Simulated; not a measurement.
Debugging a projected density of states of TiO₂, space group C2/c (the DFT code, driven from Python).

The script reads `POSCAR_tio2`:
```text
TiO2
1.0
   2.70603400   -2.70665500    0.00000000
   2.70603400    2.70665500    0.00000000
  -2.63353100    0.00000000    4.79663700
Ti O
2 4
Direct
   0.13411000    0.86589000    0.25000000
   0.86589000    0.13411000    0.75000000
   0.33122100    0.08875500    0.66714900
   0.66877900    0.91124500    0.33285100
   0.91124500    0.66877900    0.83285100
   0.08875500    0.33122100    0.16714900
```

`tio2_pdos.py`
```python
import dft as az
from ase.io import read
import numpy as np

CUTOFF = 420
KMESH = (5, 5, 4)
SMEARING = "fixed"
MAX_ITERATIONS = 70

atoms = read("POSCAR_tio2", format="vasp")
system = az.Crystal.from_ase(atoms)

calculation = (
    system.calculation()
    .functional(az.Functional.PBESOL)
    .basis(CUTOFF)
    .kpoints(*KMESH)
    .occupations(SMEARING)
    .spin("collinear", total=42, lock="hard")
    .scf(max_iterations=MAX_ITERATIONS)
    .density_of_states(projected=True, method="smearing", broadening_width=0.15, energy_step=0.1)
)
planned = calculation.session().plan(threads=1)
facts = planned.describe()
print("plan:", facts["n_bands"], "bands,", len(facts["kpoints_frac"]), "k-points, plane waves", facts["n_pw_range"], "grid", facts["fft_dense"])
result = planned.execute()
data = result.report

dos = result.density_of_states()
energy = np.asarray(dos.energies_ev) - dos.fermi_ev
curves = {}
for site in result.projected_density_of_states().sites:
    for shell in site.shells:
        weight = sum(np.sum(curve.g_bin_mean_per_ev, axis=0) for curve in shell.curves)
        name = f"{site.species} {shell.label}"
        curves[name] = curves.get(name, 0) + weight

step = energy[1] - energy[0]
windows = [(-10, -5), (-5, 0), (0, 4)]
print("states by shell in windows of E - E_F (eV):", windows)
for name, g in curves.items():
    print(f"{name:8s}", " ".join(f"{step * g[(energy >= a) & (energy < b)].sum():8.3f}" for a, b in windows))
filled = (energy < 0) & (energy > -10)
for name, g in curves.items():
    if g[filled].sum() * step > 0.5:
        print(f"centre of {name}: {np.average(energy[filled], weights=g[filled]):.2f} eV")
```

`python tio2_pdos.py` gives:
```text
plan: 54 bands, 33 k-points, plane waves [1361, 1385] grid [27, 27, 40]
RunWarning: iter 1: σ=0 fill of 45 bands saw a band overlap (occupied 25.9541 eV > unoccupied 23.5424 eV) — on an unconverged iterate often a transient of an unconverged empty band; one that stands at the close is told there (band_overlap_at_count); if the [...]
RunWarning: a fill by count may have filled part of one level: at k-index 32 in the ↓ solve channel the highest filled band, -17.862783 eV, and the lowest empty band, -17.862783 eV, stand 5.329e-14 eV apart, within the solve's uncertainty, 3.162e-4 eV. If [...]
RunWarning: the bands overlap at the fill by count (45 filled at each k-point of a channel): the highest filled level, 24.577302 eV at k-index 19 in the ↑ solve channel, stands 1.8971 eV over the lowest empty one, 22.680198 eV at k-index 25 in the ↑ solve [...]
states by shell in windows of E - E_F (eV): [(-10, -5), (-5, 0), (0, 4)]
Ti 3S       0.000    0.069    0.001
Ti 4S       0.000    0.056    0.003
Ti 3P       0.000    0.163    0.025
Ti 3D       0.000    0.473    0.047
O 2S        0.000    0.038    0.004
O 2P        0.000    7.512    3.561
centre of O 2P: -1.04 eV
```
(Warnings from the package without file and line, shortened.)

The script ran to its end, but the result can't be trusted. Why?

The fault: an unphysical total moment is held. Mended:

```diff
--- before
+++ after
@@ -8,2 +8,3 @@
 MAX_ITERATIONS = 70
+EXTRA_BANDS = 18
 
@@ -18,4 +19,4 @@
     .occupations(SMEARING)
-    .spin("collinear", total=42, lock="hard")
     .scf(max_iterations=MAX_ITERATIONS)
+    .scf(extra_bands=EXTRA_BANDS)
     .density_of_states(projected=True, method="smearing", broadening_width=0.15, energy_step=0.1)
```

After the fix:

Running `python tio2_pdos.py` prints:
```text
plan: 42 bands, 33 k-points, plane waves [1361, 1385] grid [27, 27, 40]
states by shell in windows of E - E_F (eV): [(-10, -5), (-5, 0), (0, 4)]
Ti 3S       0.000    0.089    0.003
Ti 4S       0.000    0.303    0.059
Ti 3P       0.000    0.153    0.004
Ti 3D       0.000    4.002    8.082
O 2S        0.000    0.157    0.089
O 2P        0.000   19.075    1.211
centre of Ti 3D: -3.05 eV
centre of O 2P: -2.30 eV
```

Notes:
- Spin is left out of this run.
- Along an axis with an odd division the mesh misses the point at one half; a gap read on a finite mesh is an upper bound on this functional's gap.
- Semilocal gaps usually lie well under measured ones.
- With fixed filling the reported Fermi level is the top filled level among the k-points of the SCF.
- The crystal has a gap of about 2.01 eV on the mesh; any density of states at or just above the Fermi level is the tail of the broadening.
- This cell is a computed structure, which may not be the phase found in nature.
- Curves are summed over the cell's atoms. Only shells that the potentials hold have channels, so projections don't add up to the total, least of all where a shell is missing (p of most metals); heights and places of peaks move with the mesh.
- The density of states is complete only as far up as bands were computed.
- A band centre counts only the states inside the window taken.
- It ran for 5 s on 1 thread of Arm Neoverse V2, with other jobs on the host, peak memory 0.47 GiB.

(Lines on the test bed's own set-up are left out of the output.)
